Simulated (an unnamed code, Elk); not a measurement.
## Band table of ZrS2

```xyz
3
Lattice="3.6300 0.0000 0.0000 -1.8150 3.1437 0.0000 0.0000 0.0000 5.8500" Properties=species:S:1:pos:R:3 pbc="T T T"
Zr    0.0000    0.0000    0.0000
S     0.0000    2.0958    1.4578
S     1.8150    1.0479    4.3922
```

Atom numbers follow the list: Zr1, S2, S3.

The cell is COD entry 5910006, as deposited and not checked against the literature; nothing was relaxed.

Theory: DFT, PBE, all-electron APW+lo, Dirac cores, scalar-relativistic bands in Elk 11.2.3 with local patches.

Numerical set-up: a Γ-centred 9×9×5 k mesh, Fermi–Dirac smearing of 0.0136 eV, R·Kmax = 8 on the mean sphere radius, lmax = 10, no spin polarisation; local orbitals for empty d or f shells were added to the species files; the unnamed code's LAPW agrees with Elk's plain run of this crystal within 0.15 eV in the gap (where the two part, Elk's levels and gaps are left out).

Path points, in fractions of the reciprocal vectors: Γ (0.000, 0.000, 0.000), M (0.500, 0.000, 0.000), K (0.333, 0.333, 0.000), A (0.000, 0.000, 0.500), L (0.500, 0.000, 0.500), H (0.333, 0.333, 0.500). Levels in eV from the valence-band top; bands 5 to 22, counted from the lowest band of the run. The gap is 0.80 eV, indirect from the line Γ–M (0.5, 0, 0) to L (0.5, 0, 0.5).

```
# k(1/Å) point b5 b6 b7 b8 b9 b10 b11 b12 b13 b14 b15 b16 b17 b18 b19 b20 b21 b22
0.000 Γ -12.85 -11.30 -4.59 -2.84 -2.84 -0.11 -0.11 -0.01 1.54 1.54 2.25 4.86 4.86 5.79 5.95 9.54 9.54 12.36
0.067 - -12.83 -11.31 -4.58 -2.85 -2.83 -0.21 -0.15 -0.01 1.56 1.59 2.26 4.80 4.86 5.91 6.01 9.52 9.58 12.32
0.133 - -12.80 -11.32 -4.53 -2.89 -2.81 -0.45 -0.26 0.00 1.60 1.71 2.30 4.69 4.85 6.15 6.22 9.46 9.72 12.15
0.200 - -12.74 -11.33 -4.45 -2.95 -2.77 -0.79 -0.41 0.00 1.62 1.88 2.37 4.59 4.85 6.39 6.60 9.39 9.93 11.80
0.266 - -12.66 -11.35 -4.34 -3.01 -2.73 -1.19 -0.57 -0.04 1.60 2.07 2.46 4.56 4.85 6.69 7.03 9.33 10.22 11.32
0.333 - -12.56 -11.37 -4.20 -3.07 -2.68 -1.60 -0.73 -0.12 1.55 2.27 2.58 4.59 4.88 7.02 7.47 9.30 10.56 10.77
0.400 - -12.45 -11.40 -4.05 -3.12 -2.63 -2.02 -0.88 -0.24 1.48 2.45 2.72 4.70 4.93 7.33 7.88 9.35 10.23 10.95
0.466 - -12.32 -11.43 -3.88 -3.15 -2.58 -2.42 -1.01 -0.42 1.40 2.61 2.87 4.87 5.02 7.56 8.22 9.42 9.82 11.30
0.533 - -12.20 -11.45 -3.74 -3.17 -2.75 -2.54 -1.11 -0.64 1.32 2.76 3.02 5.07 5.13 7.67 8.46 9.18 9.90 11.21
0.600 - -12.07 -11.47 -3.67 -3.21 -2.92 -2.52 -1.18 -0.88 1.24 2.89 3.18 5.25 5.28 7.66 8.44 9.03 10.20 10.84
0.666 - -11.96 -11.47 -3.78 -3.22 -2.88 -2.51 -1.23 -1.13 1.18 3.01 3.33 5.39 5.47 7.59 8.17 9.13 10.46 10.52
0.733 - -11.88 -11.45 -4.00 -3.14 -2.75 -2.51 -1.38 -1.26 1.12 3.11 3.47 5.51 5.62 7.46 7.95 9.25 10.11 10.74
0.799 - -11.83 -11.42 -4.21 -3.04 -2.62 -2.52 -1.61 -1.27 1.07 3.20 3.57 5.62 5.73 7.24 7.90 9.36 9.81 10.75
0.866 - -11.80 -11.38 -4.37 -2.91 -2.54 -2.53 -1.80 -1.27 1.04 3.28 3.64 5.70 5.82 6.98 7.97 9.47 9.58 10.62
0.933 - -11.79 -11.35 -4.48 -2.78 -2.54 -2.54 -1.92 -1.27 1.02 3.32 3.67 5.75 5.91 6.77 8.06 9.44 9.57 10.49
0.999 M -11.79 -11.34 -4.51 -2.67 -2.61 -2.54 -1.95 -1.27 1.01 3.34 3.68 5.77 5.95 6.68 8.10 9.39 9.61 10.44
1.063 - -11.78 -11.34 -4.50 -2.78 -2.60 -2.45 -1.93 -1.35 1.07 3.33 3.66 5.69 5.94 6.80 8.10 9.25 9.79 10.47
1.128 - -11.76 -11.35 -4.45 -2.93 -2.57 -2.36 -1.87 -1.54 1.24 3.31 3.61 5.51 5.90 7.07 8.09 9.13 10.06 10.55
1.192 - -11.73 -11.36 -4.38 -3.08 -2.53 -2.29 -1.82 -1.77 1.45 3.27 3.53 5.31 5.84 7.43 8.03 9.14 10.30 10.66
1.256 - -11.69 -11.38 -4.28 -3.21 -2.48 -2.25 -2.12 -1.67 1.68 3.24 3.43 5.14 5.75 7.82 7.93 9.29 10.49 10.78
1.320 - -11.65 -11.40 -4.16 -3.32 -2.52 -2.33 -2.22 -1.59 1.89 3.23 3.32 5.00 5.63 7.83 8.23 9.55 10.58 10.91
1.384 - -11.60 -11.42 -4.02 -3.40 -2.78 -2.30 -2.20 -1.53 2.06 3.22 3.24 4.91 5.49 7.74 8.65 9.86 10.51 11.01
1.448 - -11.55 -11.44 -3.87 -3.46 -3.06 -2.24 -2.18 -1.51 2.18 3.19 3.23 4.87 5.32 7.69 9.07 10.17 10.31 11.09
1.512 - -11.51 -11.46 -3.70 -3.49 -3.31 -2.19 -2.17 -1.50 2.23 3.18 3.22 4.91 5.16 7.66 9.45 10.05 10.41 11.12
1.576 K -11.48 -11.48 -3.55 -3.49 -3.49 -2.17 -2.17 -1.50 2.25 3.20 3.20 5.01 5.01 7.65 9.77 9.77 10.49 11.13
1.640 - -11.50 -11.47 -3.68 -3.47 -3.34 -2.19 -2.18 -1.49 2.24 3.16 3.24 4.89 5.18 7.66 9.50 10.00 10.44 11.07
1.705 - -11.52 -11.48 -3.79 -3.43 -3.18 -2.24 -2.21 -1.47 2.22 3.10 3.28 4.79 5.39 7.67 9.27 10.11 10.34 10.73
1.769 - -11.53 -11.51 -3.84 -3.37 -3.02 -2.32 -2.23 -1.41 2.17 3.02 3.34 4.71 5.63 7.70 9.10 10.15 10.21 10.32
1.833 - -11.56 -11.53 -3.83 -3.32 -2.91 -2.42 -2.25 -1.33 2.11 2.93 3.41 4.63 5.85 7.74 9.00 9.93 10.06 10.15
1.897 - -11.64 -11.53 -3.76 -3.26 -2.88 -2.48 -2.24 -1.22 2.03 2.84 3.49 4.55 6.02 7.83 8.97 9.60 9.89 10.13
1.961 - -11.73 -11.53 -3.64 -3.23 -2.97 -2.46 -2.18 -1.09 1.95 2.73 3.55 4.46 6.10 7.98 8.99 9.37 9.72 10.08
2.025 - -11.85 -11.51 -3.47 -3.21 -3.14 -2.41 -2.07 -0.94 1.88 2.63 3.56 4.40 6.04 8.18 9.03 9.23 9.55 10.04
2.089 - -11.97 -11.49 -3.34 -3.25 -3.20 -2.36 -1.92 -0.78 1.83 2.52 3.49 4.39 5.87 8.39 9.07 9.11 9.41 10.06
2.153 - -12.10 -11.47 -3.53 -3.19 -3.03 -2.32 -1.74 -0.61 1.81 2.40 3.35 4.42 5.61 8.44 8.89 9.20 9.34 10.25
2.217 - -12.23 -11.45 -3.72 -3.18 -2.82 -2.24 -1.53 -0.45 1.81 2.29 3.18 4.48 5.33 8.25 8.56 9.26 9.58 10.57
2.281 - -12.35 -11.42 -3.91 -3.15 -2.70 -2.06 -1.31 -0.31 1.82 2.18 2.99 4.55 5.06 7.91 8.17 9.25 10.01 10.88
2.346 - -12.47 -11.39 -4.08 -3.11 -2.68 -1.77 -1.08 -0.18 1.83 2.06 2.80 4.63 4.84 7.52 7.75 9.26 10.48 10.74
2.410 - -12.58 -11.37 -4.23 -3.06 -2.70 -1.43 -0.84 -0.09 1.83 1.94 2.63 4.68 4.70 7.12 7.32 9.29 10.44 10.97
2.474 - -12.67 -11.35 -4.35 -3.00 -2.74 -1.07 -0.62 -0.03 1.82 1.83 2.48 4.61 4.76 6.74 6.91 9.34 10.15 11.45
2.538 - -12.75 -11.33 -4.46 -2.94 -2.78 -0.73 -0.42 0.00 1.72 1.76 2.37 4.62 4.81 6.41 6.51 9.40 9.90 11.87
2.602 - -12.80 -11.31 -4.53 -2.89 -2.81 -0.42 -0.26 0.00 1.63 1.67 2.29 4.70 4.84 6.16 6.16 9.47 9.70 12.17
2.666 - -12.83 -11.31 -4.58 -2.85 -2.83 -0.20 -0.15 -0.01 1.56 1.58 2.26 4.81 4.86 5.90 6.01 9.52 9.58 12.32
2.730 Γ -12.85 -11.30 -4.59 -2.84 -2.84 -0.11 -0.11 -0.01 1.54 1.54 2.25 4.86 4.86 5.79 5.95 9.54 9.54 12.36
2.790 - -12.84 -11.31 -4.57 -2.84 -2.84 -0.12 -0.12 -0.07 1.54 1.54 2.27 4.87 4.87 5.79 6.00 9.55 9.55 12.15
2.850 - -12.82 -11.35 -4.50 -2.83 -2.83 -0.23 -0.13 -0.13 1.54 1.54 2.34 4.91 4.91 5.82 6.13 9.58 9.58 11.76
2.909 - -12.79 -11.40 -4.38 -2.83 -2.83 -0.47 -0.15 -0.15 1.53 1.53 2.42 4.96 4.96 5.87 6.32 9.62 9.62 11.35
2.969 - -12.75 -11.47 -4.23 -2.82 -2.82 -0.76 -0.18 -0.18 1.53 1.53 2.50 5.03 5.03 5.95 6.56 9.66 9.66 10.95
3.029 - -12.70 -11.54 -4.04 -2.81 -2.81 -1.07 -0.21 -0.21 1.52 1.52 2.57 5.10 5.10 6.05 6.83 9.71 9.71 10.57
3.088 - -12.65 -11.62 -3.84 -2.80 -2.80 -1.37 -0.23 -0.23 1.51 1.51 2.62 5.18 5.18 6.14 7.11 9.74 9.74 10.22
3.148 - -12.60 -11.68 -3.64 -2.80 -2.80 -1.65 -0.25 -0.25 1.51 1.51 2.65 5.24 5.24 6.23 7.38 9.76 9.76 9.92
3.208 - -12.56 -11.73 -3.48 -2.79 -2.79 -1.85 -0.26 -0.26 1.50 1.50 2.67 5.27 5.27 6.28 7.58 9.70 9.77 9.77
3.267 A -12.55 -11.75 -3.42 -2.79 -2.79 -1.93 -0.27 -0.27 1.50 1.50 2.67 5.29 5.29 6.30 7.66 9.62 9.77 9.77
3.334 - -12.54 -11.75 -3.41 -2.86 -2.79 -1.85 -0.35 -0.30 1.52 1.55 2.70 5.20 5.27 6.40 7.69 9.63 9.75 9.82
3.401 - -12.50 -11.75 -3.37 -3.03 -2.77 -1.67 -0.58 -0.40 1.56 1.68 2.78 5.01 5.24 6.63 7.77 9.53 9.81 9.95
3.467 - -12.44 -11.75 -3.31 -3.21 -2.74 -1.46 -0.88 -0.53 1.57 1.85 2.90 4.78 5.18 6.94 7.90 9.34 9.93 10.16
3.534 - -12.37 -11.75 -3.39 -3.24 -2.70 -1.32 -1.17 -0.67 1.55 2.06 3.03 4.57 5.12 7.26 8.06 9.13 10.02 10.43
3.600 - -12.27 -11.75 -3.55 -3.16 -2.66 -1.60 -1.06 -0.81 1.50 2.27 3.15 4.41 5.06 7.52 8.24 8.96 10.04 10.75
3.667 - -12.17 -11.75 -3.68 -3.11 -2.62 -1.90 -0.94 -0.92 1.43 2.48 3.23 4.36 5.02 7.61 8.36 8.95 10.09 11.10
3.734 - -12.07 -11.73 -3.79 -3.13 -2.60 -2.11 -1.00 -0.87 1.33 2.67 3.28 4.42 4.99 7.51 8.27 9.19 10.27 11.43
3.800 - -11.98 -11.70 -3.87 -3.24 -2.59 -2.19 -1.06 -0.85 1.24 2.84 3.31 4.59 4.99 7.30 8.07 9.48 10.57 11.42
3.867 - -11.92 -11.63 -3.96 -3.40 -2.60 -2.17 -1.07 -0.88 1.14 2.97 3.33 4.85 5.01 7.04 7.85 9.59 10.92 11.40
3.934 - -11.89 -11.54 -4.08 -3.51 -2.62 -2.13 -1.07 -0.93 1.05 3.09 3.37 5.05 5.15 6.75 7.64 9.44 11.25 11.52
4.000 - -11.89 -11.44 -4.23 -3.54 -2.64 -2.13 -1.05 -0.95 0.98 3.18 3.43 5.09 5.49 6.47 7.47 9.14 11.30 11.46
4.067 - -11.89 -11.34 -4.39 -3.51 -2.67 -2.19 -1.02 -0.93 0.91 3.24 3.51 5.14 5.80 6.23 7.34 8.80 11.08 11.47
4.133 - -11.89 -11.27 -4.52 -3.45 -2.69 -2.29 -0.99 -0.88 0.85 3.29 3.58 5.18 5.85 6.27 7.27 8.46 10.89 11.38
4.200 - -11.89 -11.22 -4.60 -3.38 -2.71 -2.38 -0.98 -0.84 0.81 3.32 3.65 5.20 5.73 6.47 7.28 8.17 10.77 11.29
4.267 L -11.89 -11.21 -4.63 -3.36 -2.71 -2.42 -0.97 -0.82 0.80 3.33 3.67 5.21 5.68 6.55 7.31 8.04 10.73 11.25
4.331 - -11.88 -11.21 -4.61 -3.37 -2.70 -2.41 -1.04 -0.84 0.85 3.32 3.65 5.17 5.75 6.57 7.32 8.11 10.70 11.15
4.395 - -11.86 -11.22 -4.56 -3.40 -2.67 -2.40 -1.21 -0.89 0.99 3.30 3.60 5.08 5.94 6.61 7.37 8.30 10.64 10.90
4.459 - -11.82 -11.25 -4.48 -3.44 -2.62 -2.39 -1.45 -0.98 1.17 3.28 3.50 4.99 6.20 6.62 7.50 8.60 10.53 10.56
4.523 - -11.78 -11.28 -4.36 -3.48 -2.55 -2.39 -1.70 -1.10 1.39 3.24 3.38 4.95 6.53 6.57 7.73 8.95 10.21 10.40
4.587 - -11.72 -11.31 -4.22 -3.53 -2.47 -2.46 -1.89 -1.26 1.61 3.20 3.23 4.97 6.46 6.89 8.03 9.28 9.93 10.24
4.651 - -11.66 -11.35 -4.05 -3.56 -2.62 -2.38 -1.97 -1.43 1.84 3.08 3.13 5.07 6.31 7.28 8.36 9.27 10.03 10.06
4.715 - -11.60 -11.40 -3.88 -3.59 -2.84 -2.29 -1.97 -1.61 2.07 2.92 3.04 5.23 6.12 7.68 8.65 9.00 9.91 10.40
4.779 - -11.54 -11.44 -3.71 -3.61 -3.05 -2.19 -1.93 -1.79 2.27 2.81 2.94 5.44 5.90 8.05 8.75 8.78 9.83 10.74
4.844 H -11.49 -11.49 -3.63 -3.63 -3.14 -2.12 -1.90 -1.90 2.36 2.83 2.83 5.68 5.68 8.24 8.70 8.70 9.84 10.89
4.908 - -11.53 -11.45 -3.68 -3.64 -3.05 -2.19 -1.87 -1.84 2.31 2.72 2.99 5.45 5.88 8.16 8.51 8.95 9.80 10.84
4.972 - -11.58 -11.43 -3.78 -3.65 -2.88 -2.29 -1.85 -1.72 2.23 2.61 3.19 5.24 6.02 8.09 8.29 9.15 9.70 10.82
5.036 - -11.61 -11.43 -3.86 -3.68 -2.71 -2.35 -1.86 -1.57 2.17 2.51 3.36 5.07 6.05 8.11 8.13 9.20 9.57 10.98
5.100 - -11.65 -11.45 -3.88 -3.71 -2.55 -2.36 -1.88 -1.41 2.13 2.41 3.46 4.94 5.96 7.99 8.25 9.18 9.45 11.08
5.164 - -11.68 -11.49 -3.86 -3.76 -2.43 -2.33 -1.92 -1.26 2.10 2.32 3.51 4.85 5.78 7.95 8.38 9.21 9.35 11.05
5.228 - -11.70 -11.56 -3.80 -3.79 -2.37 -2.24 -1.94 -1.11 2.09 2.24 3.53 4.79 5.54 8.00 8.46 9.28 9.34 11.02
5.292 - -11.72 -11.64 -3.83 -3.68 -2.38 -2.12 -1.94 -0.98 2.07 2.17 3.54 4.73 5.27 8.11 8.50 9.23 9.56 10.83
5.356 - -11.74 -11.73 -3.84 -3.53 -2.45 -1.97 -1.92 -0.88 2.05 2.12 3.54 4.68 5.00 8.24 8.54 9.20 9.80 10.44
5.421 - -11.85 -11.74 -3.84 -3.36 -2.54 -1.90 -1.79 -0.82 2.03 2.08 3.54 4.66 4.75 8.35 8.56 9.18 9.90 10.20
5.485 - -11.97 -11.75 -3.80 -3.20 -2.62 -1.87 -1.59 -0.81 2.01 2.04 3.50 4.56 4.68 8.43 8.51 9.14 9.66 10.35
5.549 - -12.08 -11.75 -3.73 -3.11 -2.67 -1.79 -1.38 -0.85 1.98 2.00 3.42 4.44 4.75 8.32 8.44 9.12 9.52 10.56
5.613 - -12.19 -11.75 -3.64 -3.12 -2.68 -1.63 -1.17 -0.94 1.94 1.94 3.31 4.41 4.85 8.00 8.35 9.15 9.50 10.75
5.677 - -12.29 -11.75 -3.51 -3.18 -2.69 -1.40 -1.12 -0.92 1.86 1.89 3.17 4.48 4.97 7.63 8.20 9.24 9.54 10.83
5.741 - -12.38 -11.75 -3.36 -3.25 -2.71 -1.28 -1.12 -0.73 1.76 1.83 3.03 4.62 5.08 7.25 8.03 9.37 9.59 10.61
5.805 - -12.45 -11.75 -3.32 -3.19 -2.74 -1.48 -0.83 -0.55 1.66 1.74 2.89 4.82 5.17 6.91 7.88 9.51 9.63 10.28
5.869 - -12.51 -11.75 -3.37 -3.01 -2.77 -1.69 -0.55 -0.40 1.58 1.64 2.77 5.03 5.24 6.61 7.76 9.64 9.64 9.99
5.933 - -12.54 -11.75 -3.41 -2.86 -2.79 -1.86 -0.35 -0.30 1.52 1.54 2.70 5.21 5.28 6.39 7.69 9.63 9.74 9.82
5.998 A -12.55 -11.75 -3.42 -2.79 -2.79 -1.93 -0.27 -0.27 1.50 1.50 2.67 5.29 5.29 6.30 7.66 9.62 9.77 9.77
```

Wall-clock times with 3 atoms in the input: unnamed code, 60 s, on one thread of Intel Xeon Platinum 8259CL (Skylake/Cascade Lake). The hosts were shared with other jobs. The unnamed code was a development build.
